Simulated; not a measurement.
Input and command of a calculation (plane waves; scalar-relativistic PAW potentials unless the input names others):

```yaml
crystal:
  lattice:
    - [3.6023963099, -1.9299062993, -0.0245723788]
    - [3.6023963099, 1.9299062993, -0.0245723788]
    - [-0.6143708521, 0.0, 10.3641453097]
  atoms:
    - { symbol: "Y", position: [0.1441849455, 0.1441849455, 0.1332391577] }
    - { symbol: "Y", position: [0.8558150545, 0.8558150545, 0.8667608423] }
    - { symbol: C, position: [0.4232408049, 0.4232408049, 0.0318704385] }
    - { symbol: C, position: [0.5767591951, 0.5767591951, 0.9681295615] }
    - { symbol: I, position: [0.1733688391, 0.1733688391, 0.6648910156] }
    - { symbol: I, position: [0.8266311609, 0.8266311609, 0.3351089844] }
  symmetry: { detect: false }
basis:
  ecutwfc: 420
kpoints:
  mp_grid: { grid: [10, 10, 4] }
hamiltonian:
  xc: pbe
  dispersion: d3bj
scf:
  occupations: { method: tetrahedron_uncorrected }
  convergence: { dr2_threshold: 1.0e-06 }
output:
  forces: true
  eigenvalues: true
  stress: true
```

```bash
dft run input.yaml --threads 2 --pin off --max-ram 5120MiB --backend cpu --events-out ev --progress --plain --runs-dir out
```

Abridged log:
```
Warning: scf.convergence.dr2_threshold = 1e-6 eV is looser than this run's default, which is 1e-7 eV or tighter. The error in the forces grows as the threshold's square root, so leave the key out unless less accurate forces are enough
Warning: output.stress: scf.convergence.dr2_threshold = 1e-6 eV is looser than the 6e-10 eV advised for a printed stress (1e-10 eV for each atom of the cell: 6). ...
Basis set: ecut = 420 eV, 2829 PW (Γ), exchange–correlation on 60×60×144 points (8 copies of the dense FFT grid, shifted against one another)
Bands: 39, of which v1, the nominal top of the filled ones, is band 32 counted from 1 (31 counted from 0)
Symmetry: 1 space group operations
k-points: 204 of 400 (time reversal used)
SCF iter   1: F=—  HF=-23232.030178 eV  |F-HF|=—  |Δ(HF+E_count)|=         —  Δρ=1.90e-3  dr2=4.26e-3  ethr=1.77e-3  ⟨swp⟩=7.2  Hψ=36605  notcnv=0
SCF iter   2: F=—  HF=-23232.031835 eV  |F-HF|=—  |Δ(HF+E_count)|=   1.66e-3  Δρ=1.20e-3  dr2=1.87e-3  ethr=6.65e-6  ⟨swp⟩=2.9  Hψ=17609  notcnv=0  defer=417
SCF iter   3: F=—  HF=-23232.032985 eV  |F-HF|=—  |Δ(HF+E_count)|=   1.15e-3  Δρ=4.01e-4  dr2=3.10e-4  ethr=2.92e-6  ⟨swp⟩=2.5  Hψ=15206  notcnv=0  defer=417
SCF iter   4: F=—  HF=-23232.032916 eV  |F-HF|=—  |Δ(HF+E_count)|=   6.94e-5  Δρ=2.24e-4  dr2=6.89e-5  ethr=4.85e-7  ⟨swp⟩=3.2  Hψ=13585  notcnv=0  defer=417
SCF iter   5: F=—  HF=-23232.032915 eV  |F-HF|=—  |Δ(HF+E_count)|=   1.10e-6  Δρ=5.59e-5  dr2=5.97e-6  ethr=1.08e-7  ⟨swp⟩=2.9  Hψ=15484  notcnv=0  defer=417
SCF iter   6: F=-23232.032914 eV  HF=-23232.032914 eV  |F-HF|=2.77e-7  |Δ(HF+E_count)|=   8.21e-7  Δρ=1.68e-5  dr2=8.91e-7  ethr=1.56e-9  ⟨swp⟩=6.0  Hψ=37573  notcnv=0
SCF 1 converged in 6 iterations: F = -23232.032914 eV  dr2 = 8.91e-7
SCF converged after 6 iterations
Free energy (F): -23232.032914 eV
Harris-Foulkes:  -23232.032914 eV  (|F-HF|=2.77e-7)
Internal energy: -23232.032914 eV  (E = F + TS)
E sigma→0 (E₀):  -23232.032914 eV
Fermi energy:    9.421714 eV
  E_disp       = -1.790040  (pairwise vdW)
--- Forces (eV/Å), atoms counted from 1 ---
  atom   1  Y     -0.01821153     0.00000014    -0.03399265
  atom   2  Y      0.01821160     0.00000011     0.03399352
  atom   3  C      0.02825866    -0.00000058    -0.10020333
  atom   4  C     -0.02825969    -0.00000046     0.10020319
  atom   5  I     -0.00395776     0.00000008    -0.00515096
  atom   6  I      0.00395750     0.00000004     0.00515132
--- Stress (GPa, compression-positive) ---
        0.054395       0.000000      -0.005516
        0.000000       0.169925      -0.000001
       -0.005519      -0.000001      -0.095104
  P = ⅓ Tr σ = 0.0431 GPa (0.431 kbar)
```

Apart from outputs, empty bands and the relaxation, which only the reference makes, the input differs from a reference run on usual settings in scf.convergence.dr2_threshold: not typed → 1e-06; crystal.symmetry: not typed → {"detect": false}; scf.occupations.width: 0.1 → not typed; scf.occupations.method: "gaussian" → "tetrahedron_uncorrected". The reference, at the same geometry, ended its own course with pressure 0.02 GPa, largest force 0.005 eV/Å, no gap on the mesh. This run converged in 6 SCF iterations with an energy at zero smearing 3.32 meV/atom above the reference's, pressure 0.04 GPa, largest force 0.104 eV/Å, no gap on the mesh.

The run took 61 s on 2 threads of Arm Neoverse V1 (shared host), peak memory 0.96 GiB.